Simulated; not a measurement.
Cell and atoms are relaxed with the symmetry kept. Start:

```
CELL_PARAMETERS angstrom
3.22314 0.00000 0.00000
-1.61157 2.79132 0.00000
0.00000 0.00000 5.31916
ATOMIC_POSITIONS crystal
Li 0.66667 0.33333 0.36974
Li 0.33333 0.66667 0.63026
Mn 0.00000 0.00000 0.00000
O 0.33333 0.66667 0.24859
O 0.66667 0.33333 0.75141
```

Method: DFT PBE+U, scalar-relativistic, plane waves, PAW.

Plane waves to 420 eV, a k mesh through Γ of 12×12×6 on the computed 5-atom cell and Gaussian smearing (0.02 eV); U_eff Mn 3.90 eV on the d shells (Löwdin-orthogonalised atomic orbitals); collinear spin from starting moments 0 0 4.74 0 0 μB.

Q: What does it relax to?

A: The volume rises by 0.01 Å³/atom to 9.58 Å³/atom, and the energy changes by under 0.1 meV/atom. The cell ends with a moment of 5.00 μB (only this magnetic start was tried). Final structure:
Space group P-3m1 (No. 164). a = 3.224 Å, b = 3.224 Å, c = 5.323 Å, α = 90.00°, β = 90.00°, γ = 120.00°
```csv
atom,site,symmetry,x,y,z
Li,2d,3m.,0.6667,0.3333,0.3695
Mn,1a,-3m.,0.0000,0.0000,0.0000
O,2d,3m.,0.3333,0.6667,0.2487
```

The state reached may not be the lowest one. The cell holds one magnetic atom, so it can only be ferromagnetic; an antiferromagnetic order may lie lower.

A run of the PBE+U cell relaxation behind this (5 atoms in its input) needed 68 s on one thread of Arm Neoverse V1, with a peak memory of 0.55 GiB. Command: `dft run input.yaml --threads 1 --pin off --max-ram 2560MiB --backend cpu --events-out ev --progress --plain --runs-dir out`. The host was shared, so the time is rough. The program was a development build.
